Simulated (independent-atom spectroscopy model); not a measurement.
Electron backscattering and penetration of Ba₄NaB₃N₆

Material: Ba₄NaB₃N₆, density 4.611 g/cm³ (from a cell in the Crystallography Open Database). Monte Carlo simulation with 6000 electron tracks, free-atom Dirac elastic cross sections and the Joy-Luo stopping power; no straggling, secondaries or channelling.

Beam tilt 60° from the normal.

```tsv
beam (keV)	backscatter coefficient	mean exit energy / beam energy	depth holding 99 % of tracks (nm)	median deposition depth (nm)	radius holding 90 % of exits (nm)
2	0.48	0.72	54	12	34
15	0.55	0.79	1100	300	700
50	0.56	0.81	8500	2300	4900
```

Run: 2.1 s of CPU time on 1 thread of Intel(R) Xeon(R) Processor @ 2.60GHz (shared host), peak memory 0.87 GiB.
